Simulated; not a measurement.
**Na on a Zn site in ZnO**

Computed with a plane-wave PAW code (scalar-relativistic, PAW set soft_2): PBEsol, collinear spin where a state has unpaired electrons to hold, 420 eV cutoff, k-mesh 2×2×2 shifted by half a step.

The relaxed host crystal (Kohn–Sham gap 0.70 eV over the whole zone):

```
Zn O
1.0
     3.23052    0.00000    0.00000
    -1.61526    2.79771    0.00000
     0.00000    0.00000    5.21394
Zn O
2 2
Cartesian
  1.6153 0.9326 2.6103
  0.0000 1.8651 0.0033
  1.6153 0.9326 4.5866
  0.0000 1.8651 1.9796
```

Supercell of 36 atoms, rows of the matrix [[1,-1,-1],[-2,-1,-1],[1,2,-1]] times the cell vectors; Na on a Zn site at (0.667, 0.333, 0.501) in fractions of the cell above. Atoms are relaxed at the host's cell; charged cells sit in a uniform background.

Distances from the Na atom (Å), by shell of the perfect crystal:

```
shell      perfect crystal             charge 0            charge -1
  4 O                 1.97  2.18 (2.17 to 2.19)  2.17 (2.16 to 2.18)
12 Zn  3.22 (3.21 to 3.23)  3.23 (3.20 to 3.26)  3.23 (3.21 to 3.25)
  1 O                 3.24                 3.30                 3.30
```

```json
{"charge": "0", "moment of the cell (μB)": "0.00", "moment on Na (μB)": "0.00", "gap of the cell on the mesh (eV)": "0.00", "carriers": "in a band of the host or near its edge"}
{"charge": "-1", "moment of the cell (μB)": "0.00", "moment on Na (μB)": "0.00", "gap of the cell on the mesh (eV)": "2.04", "carriers": "none in the bands"}
```

On this mesh the host's own supercell has a gap of 1.98 eV.

At charge 0 a carrier lies in a band of the host or at its edge (levels aligned by the semicore states), so it isn't shown to be bound to the defect (semilocal functionals spread carriers too far and can miss a bound one), and no level is taken from that state.

No formation energy is given for the neutral state, since the neutral cell holds a carrier in a band.

No transition between neighbouring charges can be given. Lowest charge for a Fermi level at mid gap: -1, at the conduction band bottom: -1 (among the charges 0, -1). With the Fermi level at the valence band top the state -1 costs 1.59 eV, and 1.24 eV with the Fermi level at mid gap, which lies 0.35 eV above the valence band top; atoms are taken from and to the elements' standard states.

Relaxed cell at charge -1:

```
ZnO Na_Zn charge -1
1.0
     4.8458   -2.7977   -5.2139
    -4.8458   -2.7977   -5.2139
     0.0000    5.5954   -5.2139
Na Zn O
1 17 18
Direct
  0.2751 0.2751 0.9418
  0.9442 0.2802 0.2764
  0.6097 0.9442 0.9468
  0.6097 0.2802 0.6108
  0.2802 0.9442 0.2764
  0.9442 0.6097 0.9468
  0.9460 0.9460 0.6127
  0.6129 0.6129 0.2796
  0.2802 0.6097 0.6108
  0.2222 0.5563 0.2229
  0.8895 0.5553 0.5561
  0.5563 0.2222 0.2229
  0.5563 0.5563 0.8889
  0.2203 0.2203 0.5523
  0.8895 0.8895 0.2219
  0.8856 0.2203 0.8870
  0.5553 0.8895 0.5561
  0.2203 0.8856 0.8870
  0.1354 0.1354 0.8021
  0.8196 0.1519 0.1507
  0.4840 0.8196 0.8186
  0.4840 0.1519 0.4863
  0.1519 0.8196 0.1507
  0.8196 0.4840 0.8186
  0.8182 0.8182 0.4849
  0.4863 0.4863 0.1529
  0.1519 0.4840 0.4863
  0.0815 0.4436 0.1102
  0.7632 0.4298 0.4298
  0.4436 0.0815 0.1102
  0.4436 0.4436 0.7481
  0.0936 0.0936 0.4244
  0.7632 0.7632 0.0964
  0.7577 0.0936 0.7603
  0.4298 0.7632 0.4298
  0.0936 0.7577 0.7603
```

Caveats: at charge 0: bands were filled unevenly over the k points at some point of the run, net starting moment lost, the odd electron ends without a moment, so a state with one unpaired electron may lie lower; semilocal functionals make gaps too small, which shifts levels too; small supercell, so energies and levels can be off by tenths of an eV; the atoms kept the symmetry of the start, so a distorted state could lie lower.

Timing: 6 of the runs behind this took 2.6 s to 2 min of wall time each (median 21 s), on 8 threads of Arm Neoverse N1. For example: PBEsol cell relaxation (4 atoms), 6.4 s; PBEsol single point (36 atoms), 12 s; PBEsol phonon run, 42 s; PBEsol relaxation (2 runs, 36 atoms), 31 s to 2 min each. Launch command: `dft run input.yaml --threads 8 --pin off --max-ram 16384MiB --backend cpu --events-out ev --progress --plain --runs-dir out`. The times give a sense of scale, and aren't a controlled comparison. The machines were shared, and the program was a development build.
